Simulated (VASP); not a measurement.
The system is YSb.

```
CELL_PARAMETERS angstrom
0.00000 3.09500 3.09500
3.09500 0.00000 3.09500
3.09500 3.09500 0.00000
ATOMIC_POSITIONS crystal
Sb 0.00000 0.00000 0.00000
Y 0.50000 0.50000 0.50000
```

- Program: VASP 6.6.1
- Task: relaxation of cell and atoms
- Functional: vdW-DF2
- Potentials or basis: VASP PAW PBE potentials, release 64 (Sb, Y_sv)
- Cutoff: 600 eV
- k mesh: 8 × 8 × 8
- Occupations: fermi-dirac, width 0.05 eV
- Spin: no spin polarisation

At the start: pressure 5.1 GPa; volume 29.65 Å³/atom.

How do energy, volume and symmetry change on relaxing?

Over 3 steps the energy falls by 37.9 meV/atom and the volume is 32.19 Å³/atom (+8.6 %); space group Fm-3m (No. 225, to 0.05 Å).

Step by step:
```csv
step,energy change (eV),largest force (eV/Å),pressure (GPa),volume (Å³)
1,0.0000,0.0000,5.13,59.29
2,-0.0481,0.0000,-2.47,67.82
3,-0.0758,0.0000,0.00,64.38
```

Final structure:
```
CELL_PARAMETERS angstrom
0.00000 3.18112 3.18112
3.18112 0.00000 3.18112
3.18112 3.18112 0.00000
ATOMIC_POSITIONS crystal
Sb 0.00000 0.00000 0.00000
Y 0.50000 0.50000 0.50000
```

Caveat: the PAW data sets were made with another functional, which shifts forces and pressure a little.

Timing: the vdW-DF2 cell relaxation behind this (2 atoms in its input) took 9.8 min of wall time on one MPI rank of Intel Xeon Platinum 8259CL (Skylake/Cascade Lake). Command: `mpirun -np 1 vasp_std > vasp.out`. The host was shared, so the time is rough.
